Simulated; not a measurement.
**BaO: convergence with smearing width**

Crystal: BaO.

```
Ba O
1.0
     0.00000    2.75000    2.75000
     2.75000    0.00000    2.75000
     2.75000    2.75000    0.00000
Ba O
1 1
Direct
  0.99527 0.00220 0.00446
  0.49709 0.50564 0.49865
```

The cell isn't the ideal one: atoms moved at random, drawn with an rms of 0.02 Å.

```yaml
Program: an electronic-structure code
Task: convergence study
Functional: PBEsol
Potentials_or_basis: all-electron LAPW, scalar-relativistic
Cutoff: 200 eV (chosen from the basis error)
Basis_error_allowed: 0.001 eV/atom
k_mesh: 5 × 5 × 5
Occupations: fermi-dirac, width 0.3 eV
Spin: no spin polarisation
```

These are the settings of the first run; the series varies smearing width, with any setting tied to it.

Hardware: 1 thread of Arm Neoverse V1 (shared host).

**Question.** The values tried are 0.3 eV, 0.2 eV, 0.15 eV, 0.1 eV, 0.05 eV, 0.025 eV, 0.01 eV, loosest first. From which on does the gap on the mesh stay within 0.01 eV of the tightest run that finished?

**Answer.** From 0.2 eV on.

```csv
smearing width,"energy less the tightest run, at zero smearing (meV/atom)",pressure (GPa),gap on the mesh (eV),SCF cycles,CPU time (s),peak memory (GiB)
0.3 eV,4.50,-0.46,2.140,9,20,0.29
0.2 eV,0.56,-0.42,2.129,9,20,0.29
0.15 eV,0.08,-0.41,2.128,9,19,0.29
0.1 eV,0.00,-0.41,2.128,9,19,0.28
0.05 eV,0.00,-0.41,2.128,9,19,0.28
0.025 eV,0.00,-0.41,2.128,9,19,0.29
0.01 eV,0.00,-0.41,2.128,9,19,0.29
```

Against the tightest run, the energy stays within 1 meV/atom from 0.2 eV on; the pressure stays within 0.1 GPa from 0.3 eV on. The tightest run that finished is the yardstick and may itself not be fully converged.

Caveat, for the tightest run too: spin-orbit coupling is left out, which moves the levels of the heavy elements; an odd mesh through Γ misses points on the zone boundary, where band edges often lie.
